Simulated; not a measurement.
Crystal: NiTe2 (Melonite).

```
Te Ni
1.0
     3.86100    0.00000    0.00000
    -1.93050    3.34372    0.00000
     0.00000    0.00000    5.29700
Te Ni
2 1
Direct
  0.66667 0.33333 0.75000
  0.33333 0.66667 0.25000
  0.00000 0.00000 0.00000
```

Base run:

```yaml
Program: an electronic-structure code
Functional: PBEsol
Potentials_or_basis: built-in PAW
Cutoff: "420 eV (not typed: the program's choice for these potentials)"
k_mesh: 8 × 8 × 5
Occupations: fermi-dirac, width 0.05 eV
Spin: collinear spin, ferromagnetic start
Starting_moments: "[0.0, 0.0, 1.0] μB"
```

Its results: band gap on the k mesh none (metal or under the smearing width); pressure -3.1 GPa; net moment 0.00 μB per cell; largest force 0.221 eV/Å.

Question: The run is repeated on the same cell with these changes: functional from PBEsol to LDA. What comes out?

Answer: Band gap on the k mesh none (metal or under the smearing width); pressure -5.3 GPa; net moment 0.00 μB per cell; largest force 0.372 eV/Å.

LDA binds more tightly than PBEsol, so the same cell stands under less pressure.

Caveats: spin-orbit coupling is left out, which moves the levels of the heavy elements; the PAW data sets come from PBE, with cores solved anew for the run's functional, which leaves a small shift of forces and pressure; the starting moments weren't kept.

Wall times with 3 atoms in the input: LDA band structure, 4.8 s on 2 threads of AMD EPYC 9R45 (Zen 5); PBEsol band structure, 8.3 s on 2 threads of Intel Xeon 6975P-C (Granite Rapids). Each time covers all that its run computed. The hosts were shared, so the times are rough. The program was a development build.
